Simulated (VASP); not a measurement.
The system is Sr2CuO2F2.

```xyz
7
Lattice="-1.9183 2.2061 6.3702 1.9183 -2.2061 6.3702 1.9183 2.2061 -6.3702" Properties=species:S:1:pos:R:3 pbc="T T T"
Sr    0.0000    0.0000    4.4698
Sr    0.0000    0.0000    8.3259
Cu    0.0000    0.0000    0.0036
F     1.9183    0.0000    6.2355
F     1.9183    0.0000    3.0458
O     1.9183    0.0000    0.0635
O     0.0000    2.2061    3.3366
```

The cell comes from a database or a generator and needn't be the stable form of this composition.

* Program: VASP 6.6.1
* Task: single point
* Functional: PBE
* Potentials or basis: VASP PAW PBE potentials, release 64 (Sr_sv, Cu, F, O)
* Cutoff: 520 eV
* k mesh: 9 × 9 × 9
* Occupations: fermi-dirac, width 0.05 eV
* Spin: no spin polarisation

On this cell: pressure 0.9 GPa; largest force 0.132 eV/Å; band gap on the k mesh none (metal or under the smearing width).

The same run follows on a disturbed copy (atoms moved at random, drawn with an rms of 0.05 Å):

```
Sr Cu F O
1.0
    -1.91831    2.20610    6.37020
     1.91831   -2.20610    6.37020
     1.91831    2.20610   -6.37020
Sr Cu F O
2 1 2 2
Direct
  0.34148 0.35123 0.98989
  0.65324 0.65344 0.00403
  0.01335 0.99501 0.00519
  0.49326 0.99153 0.50562
  0.24158 0.73701 0.50344
  0.00352 0.51148 0.50450
  0.75206 0.25813 0.48671
```

Task: What changes?

Result: The energy (extrapolated to zero smearing) moves by +5.3 meV/atom; pressure 0.8 GPa; largest force 0.733 eV/Å; band gap on the k mesh none (metal or under the smearing width).

Forces on the atoms (eV/Å):
```
Sr  -0.008  0.142 -0.229
Sr  -0.112 -0.010  0.177
Cu   0.690 -0.238 -0.072
F   -0.008  0.011  0.127
F   -0.012 -0.202  0.015
O   -0.670  0.114 -0.004
O    0.120  0.184 -0.014
```

Stress tensor (GPa, compression positive):
```
0.65 0.05 0.11
0.05 0.77 0.17
0.11 0.17 0.95
```

Caveats: an odd number of electrons without spin polarisation forces a metal; a magnetic or distorted state may lie lower; the run has no spin polarisation; semilocal functionals often make such compounds metallic where correlation or magnetic order opens a gap, which also shifts bond lengths.

Of two timed runs behind this (PBE single point; inputs of 7 atoms), the shorter took 37 min of wall time and the longer 46 min, on one MPI rank of Intel Xeon 6975P-C (Granite Rapids). Launch command: `mpirun -np 1 vasp_std > vasp.out`. The hosts were shared with other jobs, which can slow a run.
